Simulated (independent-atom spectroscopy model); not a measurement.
**X-ray optical constants of BaAgSeF**

Material: BaAgSeF, density 6.143 g/cm³ (from a DFT-relaxed cell). With n = 1 − δ + iβ, δ and β are computed by summing Henke factors over the formula unit; they are rough near edges. The attenuation length counts photoabsorption alone, and no critical angle is given where β exceeds 0.3 δ.

```
hν (eV)          δ          β  attenuation length (μm)  critical angle (°)
  676.8  1.253e-03  6.563e-04                    0.222                   –
 1253.6  5.307e-04  2.108e-04                    0.373                   –
   1740  3.111e-04  1.058e-04                    0.536                   –
   1950  2.559e-04  7.221e-05                    0.701                1.30
   4280  5.515e-05  8.456e-06                     2.73               0.602
   6290  2.636e-05  4.040e-06                     3.88               0.416
 6403.8  2.555e-05  3.792e-06                     4.06               0.410
 8047.8  1.658e-05  1.667e-06                     7.35               0.330
   9540  1.183e-05  8.927e-07                     11.6               0.279
17479.3  3.524e-06  1.411e-07                     40.0               0.152
```

The total electron density is 1.57 per Å³.
